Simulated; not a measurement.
## SiO₂ (P4_2/mnm), an elastic constant from a strain scan

Computed with DFT r2SCAN, scalar-relativistic, plane waves, PAW. Cutoff 500 eV, Γ-centred 6×6×8 k-points, Gaussian smearing of 0.05 eV. No spin polarisation. Energies are free energies at this smearing, counted from the undisturbed cell; pressure is positive in compression.

Reference structure (relaxed at this level; this rutile-type form isn't the usual structure):

```xyz
6
Lattice="4.1854 0.0000 0.0000 0.0000 4.1854 0.0000 0.0000 0.0000 2.6687" Properties=species:S:1:pos:R:3 pbc="T T T"
Si    2.0927    2.0927    1.3344
Si    0.0000    0.0000    0.0000
O     2.9042    2.9042    0.0000
O     0.8115    3.3739    1.3344
O     1.2812    1.2812    0.0000
O     3.3739    0.8115    1.3344
```

The cell is strained by ε times the Voigt pattern (0, 0, 0, 0, 1, 0) (xx, yy, zz, yz, xz, xy; engineering shear) with fractional coordinates fixed. The cell holds 6 atoms in V0 = 46.75 Å³. The stress column is τ = (1/V0) dE/dε, got from the stress tensor σ (compression positive) at each point as −det(1 + εP) σ : P(1 + εP)⁻¹, with P the pattern as a tensor.

| ε | ΔE (meV/atom) | τ (GPa) |
| --- | --- | --- |
| -0.0875 | 48.894 | -23.115 |
| -0.0750 | 35.868 | -19.751 |
| -0.0625 | 24.877 | -16.416 |
| -0.0500 | 15.902 | -13.105 |
| -0.0375 | 8.939 | -9.812 |
| -0.0250 | 3.971 | -6.534 |
| -0.0125 | 0.995 | -3.264 |
| 0.0000 | 0.000 | 0.000 |
| 0.0125 | 0.995 | 3.264 |
| 0.0250 | 3.971 | 6.534 |
| 0.0375 | 8.939 | 9.812 |
| 0.0500 | 15.902 | 13.105 |
| 0.0625 | 24.877 | 16.416 |
| 0.0750 | 35.868 | 19.751 |
| 0.0875 | 48.894 | 23.115 |
| 0.1000 | ? | ? |

**Question.** Which combination of elastic constants does this scan measure, and how large is it?

**Answer.** For small ε, τ = τ0 + Kε with K = pᵀCp, which for this pattern is C55 in the Cartesian frame shown. The parabola through τ at ε = -0.0125, 0 and 0.0125 has slope K = 261 GPa at zero. The energies per cell, E = NΔE, of the same two points give K = 2[E(ε₊)/ε₊ − E(ε₋)/ε₋]/[(ε₊ − ε₋)V0] = 262 GPa, in agreement. These are clamped-ion values.

**Question.** Predict the withheld row at ε = 0.1000 from the harmonic law, and compare.

**Answer.** ΔE = V0(τ0 ε + Kε²/2)/N = 63.499 meV/atom and τ = 26.11 GPa. The calculation gives 63.977 meV/atom and 26.51 GPa, a miss of 0.8 % of the harmonic energy, so the harmonic law still holds here.

Forces appear on the atoms along this scan, and letting them relax would lower the energy and soften the response.

Time and hardware: 9 of the runs behind this (r2SCAN single point; inputs of 6 atoms) took 4.7 to 6.8 s of wall time each (median 6.6 s), on 1 to 2 threads of Intel Xeon 6975P-C (Granite Rapids) or virtual AMD Turin (Zen 5). Launch command of the longest: `dft run input.yaml --threads 1 --pin off --max-ram 2560MiB --backend cpu --events-out ev --progress --plain --runs-dir out`. The hosts were shared, so the times are rough. The program was a development build.
